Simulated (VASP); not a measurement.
The system is TaO2.

```
Ta O
1.0
     5.00715    0.00000    0.00000
     0.00000    5.00715    0.00000
     0.00000    0.00000    2.87610
Ta O
2 4
Direct
  0.50000 0.50000 0.00000
  0.00000 0.00000 0.50000
  0.78528 0.78528 0.00000
  0.21472 0.21472 0.00000
  0.28528 0.71472 0.50000
  0.71472 0.28528 0.50000
```

The cell comes from a database or a generator and needn't be the stable form of this composition.

* Program: VASP 6.6.1
* Task: single point
* Functional: PBE
* Potentials or basis: VASP PAW PBE potentials, release 64 (Ta_pv, O)
* Cutoff: 520 eV
* k mesh: 6 × 6 × 9
* Occupations: fermi-dirac, width 0.05 eV
* Spin: no spin polarisation

On this cell: pressure -0.7 GPa; largest force 0.253 eV/Å; band gap on the k mesh none (metal or under the smearing width).

The same run follows on a disturbed copy (atoms moved at random, drawn with an rms of 0.05 Å):

```
CELL_PARAMETERS angstrom
5.00715 0.00000 0.00000
0.00000 5.00715 0.00000
0.00000 0.00000 2.87610
ATOMIC_POSITIONS crystal
Ta 0.49116 0.49973 0.99949
Ta 0.00750 0.00499 0.50280
O 0.78559 0.77930 0.99322
O 0.21989 0.22197 0.98581
O 0.27969 0.71993 0.50776
O 0.71224 0.27946 0.48771
```

Problem. What changes?

Solution. The energy (extrapolated to zero smearing) moves by +25.7 meV/atom; pressure -0.2 GPa; largest force 1.789 eV/Å; band gap on the k mesh none (metal or under the smearing width).

Forces in eV/Å, atoms in the order of the input:
```
Ta   1.701  0.545  0.093
Ta  -1.661 -0.581 -0.255
O    0.479  0.636  0.021
O   -0.727 -0.648  0.258
O    0.558 -0.451 -0.329
O   -0.350  0.498  0.211
```

Stress tensor (GPa, compression positive):
```
 0.18  0.57  1.42
 0.57  0.23 -0.30
 1.42 -0.30 -1.14
```

Run times: of two timed runs behind this (PBE single point; inputs of 6 atoms), the shorter took 54 s of wall time and the longer 3.3 min, on one MPI rank of Intel Xeon Platinum 8559C (Emerald Rapids). Launch command: `mpirun -np 1 vasp_std > vasp.out`. The hosts were shared with other jobs, which can slow a run.
